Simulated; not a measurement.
# BeTe: convergence with xc grid

BeTe:

```
CELL_PARAMETERS angstrom
0.00000 2.77000 2.77000
2.77000 0.00000 2.77000
2.77000 2.77000 0.00000
ATOMIC_POSITIONS crystal
Te 0.75375 0.75807 0.73213
Be 0.00497 0.98669 0.00194
```

The cell isn't the ideal one: atoms moved at random, drawn with an rms of 0.05 Å.

- Program: an electronic-structure code
- Task: convergence study
- Functional: PBEsol
- Potentials or basis: all-electron LAPW, scalar-relativistic
- Cutoff: 244 eV (chosen from the basis error)
- Basis error allowed: 0.001 eV/atom
- k mesh: 5 × 5 × 5
- Occupations: fermi-dirac, width 0.05 eV
- Spin: no spin polarisation

These are the settings of the first run; the series varies xc grid, with any setting tied to it.

Hardware: 1 thread of Intel(R) Xeon(R) Processor @ 2.50GHz (Skylake/Cascade Lake) (shared host).

| xc grid | energy less the tightest run, at zero smearing (meV/atom) | SCF cycles | CPU time (s) | peak memory (GiB) |
| --- | --- | --- | --- | --- |
| 1 | 0.00 | 6 | 28 | 0.31 |
| 2 | 0.00 | 6 | 29 | 0.31 |
| 3 | 0.00 | 6 | 26 | 0.3 |
| 4 | 0.00 | 6 | 25 | 0.31 |

Against the tightest run, the energy stays within 1 meV/atom from 1 on. The tightest run that finished is the yardstick and may itself not be fully converged.
